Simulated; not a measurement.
Runs of the program on Ca. The structure is cubic, space group Fm-3m (No. 225). The conventional cell has a = 5.588 Å, b = 5.588 Å, c = 5.588 Å, α = 90.00°, β = 90.00°, γ = 90.00°. Ca (site symmetry m-3m) is surrounded by 12 Ca at 3.95 Å.

```csv
task,level,potentials or basis,spin,cell,k mesh,cutoff (eV),smearing,basis error allowed,gap on the mesh (eV),pressure (GPa)
single point,PBE,"all-electron LAPW, scalar-relativistic",off,as given,8 × 8 × 8,79,gaussian 0.1 eV,0.001 eV/atom,none,-0.6
single point,PBE+D4,"all-electron LAPW, scalar-relativistic",off,as given,8 × 8 × 8,87,fermi-dirac 0.05 eV,0.0005 eV/atom,none,(a)
band structure,PBEsol,"all-electron LAPW, non-relativistic",off,as given,8 × 8 × 8,79,fermi-dirac 0.05 eV,0.001 eV/atom,-,-1.2
single point,PBEsol,"all-electron LAPW, scalar-relativistic",off,cell strained at random at fixed volume,8 × 8 × 8,83,gaussian 0.1 eV,0.001 eV/atom,none,-1.2
atomic charges,r2SCAN+D3(BJ),"all-electron LAPW, scalar-relativistic",off,cell strained at random at fixed volume,8 × 8 × 8,82,gaussian 0.1 eV,0.001 eV/atom,none,-0.6
single point,PBE,"all-electron LAPW, scalar-relativistic",off,as given,6 × 6 × 6,66,fermi-dirac 0.03 eV,0.003 eV/atom,none,-0.7
band structure,PBE exchange only,"all-electron LAPW, scalar-relativistic","collinear, random start",as given,8 × 8 × 8,79,gaussian 0.025 eV,0.001 eV/atom,-,1.8
band structure,PBEsol,"all-electron LAPW, scalar-relativistic",off,as given,8 × 8 × 8,79,fermi-dirac 0.05 eV,0.001 eV/atom,-,-1.2
band structure,PBEsol,all-electron PAW datasets made for the crystal,off,as given,8 × 8 × 8,200,fermi-dirac 0.05 eV,-,-,-1.2
relaxation of cell and atoms,PBE+D3(BJ),"all-electron LAPW, scalar-relativistic",off,relaxed,8 × 8 × 8,-,fermi-dirac 0.05 eV,0.001 eV/atom,-,0.0
single point,PBEsol,"all-electron LAPW, scalar-relativistic",off,as given,8 × 8 × 8,79,gaussian 0.1 eV,0.001 eV/atom,none,-1.2
band structure,r2SCAN,"all-electron LAPW, scalar-relativistic",off,as given,8 × 8 × 8,79,fermi-dirac 0.05 eV,0.001 eV/atom,-,-0.2
```

Problem. Estimate the missing entries.

Solution. (a) -1.1.

Caveats: pairwise dispersion overbinds metals, which lowers pressure and volume (some runs); the k mesh is thin for a metal, which can move the energy by tens of meV per atom (some runs).

A k mesh can miss the band edges.

A gap of «none» marks a metal or a gap under the smearing width.

Not every run made on this cell is shown here.

Time and hardware: 12 timed runs behind this took 0.61 to 11 s of wall time each (median 2.2 s), on one thread of various Arm Neoverse and Intel Xeon processors. For example: PBE single point (2 runs), 0.61 to 1.2 s each; PBE+D4 single point, 2.1 s; PBEsol band structure (3 runs), 1.5 to 4.2 s each; r2SCAN band structure, 2.2 s; PBE+D3(BJ) cell relaxation, 3.3 s; PBEsol single point (2 runs), 1.2 to 11 s each. Launch command of the longest: `dft run input.yaml --threads 1 --pin off --max-ram 3072MiB --backend cpu --events-out ev --progress --plain --runs-dir out`. The times give a sense of scale, and aren't a controlled comparison. The hosts were shared, and the program was a development build.
